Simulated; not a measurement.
LiCa4B3N6: reading a single point

```
B Li Ca N
1.0
    -3.54422    3.54422    3.54422
     3.54422   -3.54422    3.54422
     3.54422    3.54422   -3.54422
B Li Ca N
3 1 4 6
Cartesian
  3.5442 0.0000 0.0000
  0.0000 3.5442 0.0000
  0.0000 0.0000 3.5442
  0.0000 0.0000 0.0000
  1.7721 1.7721 1.7721
  -1.7721 1.7721 1.7721
  1.7721 1.7721 -1.7721
  1.7721 -1.7721 1.7721
  2.2187 0.0000 0.0000
  0.0000 2.2187 0.0000
  4.8698 0.0000 0.0000
  0.0000 4.8698 0.0000
  0.0000 0.0000 2.2187
  0.0000 0.0000 4.8698
```

Single point with PBE, no spin polarisation. Cutoff 420 eV, PAW datasets, 5×5×5 Γ-centred k mesh, fermi-dirac filling (width 0.1 eV).

**Band edges.** Within 0.7 eV of the edges, the states project mainly on N p (92 %) below the gap and on Ca s (55 %) and N s (18 %) above it.
**Formation energy.** -1.14 eV an atom against the elements' usual phases (free molecules for gases, crystals otherwise, with no correction for O₂ or N₂), so it is bound against them; other compounds may still compete. Relaxing would lower it.
**Electronic structure.** The gap is 2.28 eV, indirect (the least direct gap found is 3.08 eV).
**Charges.** Bader charges in e: Li +0.89, Ca +1.50, B +2.01, N -2.15. In the mean B gives up most and N takes most.

Origin: a database entry at a rescaled volume.

Cost: the run behind this (14 atoms in its input) needed 1.9 min (wall time) on one thread (processor not recorded). The program was a development build.
